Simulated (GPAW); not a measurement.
CrN in GPAW: the effect of strain tetragonal

The system is CrN.

```xyz
2
Lattice="0.0000 2.1119 2.3870 2.1119 0.0000 2.3870 2.1119 2.1119 0.0000" Properties=species:S:1:pos:R:3 pbc="T T T"
Cr    3.1678    3.1678    3.5805
N     0.0000    0.0000    0.0000
```

The cell comes from a database or a generator and needn't be the stable form of this composition.

Alike in all runs:

```yaml
Program: GPAW 26.7.0
Task: single point
Functional: PBEsol
Potentials_or_basis: PAW data sets generated in the run's folder for this functional
Cutoff: 800 eV
Basis: pw
k_mesh: 10 × 10 × 10
Occupations: fermi-dirac, width 0.05 eV
Spin: collinear spin, ferromagnetic start
Starting_moments: "[3.0, 0.0] μB"
Maxiter: 150
```

Q: One run gave: pressure -9.4 GPa; moment 1.69 μB. Which strain tetragonal did it use?
A. -0.04
B. -0.01
C. 0.01
D. 0
E. 0.04

A: A.

```csv
strain tetragonal,pressure (GPa),moment (μB)
-0.04,-9.4,1.69
-0.02,-6.5,1.84
-0.01,-5.7,1.88
0,-5.5,1.89
0.01,-5.7,1.88
0.02,-6.0,1.88
0.04,-7.4,1.83
```

Caveats: the density grid can change from cell to cell, which puts small steps into energies and stress; the pressure doesn't fall as the volume grows, so the stress is unreliable here; a cell with one magnetic atom can't hold antiferromagnetic order, which such compounds often take.

Time and hardware: 7 timed runs behind this (PBEsol single point; inputs of 2 atoms) took 38 to 90 s of wall time each (median 78 s), on one thread of Arm Neoverse V2. The hosts were shared with other jobs, which can slow a run.
